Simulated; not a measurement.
Runs of the program on CsBr. The structure is cubic, space group Pm-3m (No. 221). Conventional cell: a = 4.326 Å, b = 4.326 Å, c = 4.326 Å, α = 90.00°, β = 90.00°, γ = 90.00°. Cs (site symmetry m-3m) is surrounded by 8 Br at 3.75 Å. Br (site symmetry m-3m) is surrounded by 8 Cs at 3.75 Å. The cell comes from a database or a generator and needn't be the stable form of this composition.

| level | gap on the mesh (eV) | pressure (GPa) | relaxed volume (Å³/atom) |
| --- | --- | --- | --- |
| revPBE | (a) | 0.0 | 46.56 |
| PBEsol | 4.45 | 0.0 | 38.19 |
| LDA | 4.53 | 0.0 | (c) |
| RPBE | (b) | 0.0 | 47.73 |
| BLYP | 4.00 | 0.0 | 45.98 |

Alike in all rows: task relaxation of cell and atoms; potentials or basis all-electron LAPW, scalar-relativistic; no spin polarisation; cell relaxed; k mesh 6 × 6 × 6; smearing fermi-dirac 0.05 eV; basis error allowed 0.001 eV/atom.

Question: Estimate the missing entries.

Answer: (a) 4.19; (b) 4.16; (c) 35.48.

Caveats: spin-orbit coupling is left out, which moves the levels of the heavy elements; the volume moved by over 15 % (some runs).

A k mesh can miss the band edges, and the runs leave out spin-orbit coupling on Br, Cs.

Runs at the PBE level aren't shown here.

Wall times with 2 atoms in the input: LDA cell relaxation, 12 s; PBEsol cell relaxation, 12 s; RPBE cell relaxation, 13 s; revPBE cell relaxation, 13 s; BLYP cell relaxation, 13 s. They ran on one thread of Arm Neoverse V2. Each time covers all that its run computed. The hosts were shared with other jobs. The program was a development build.
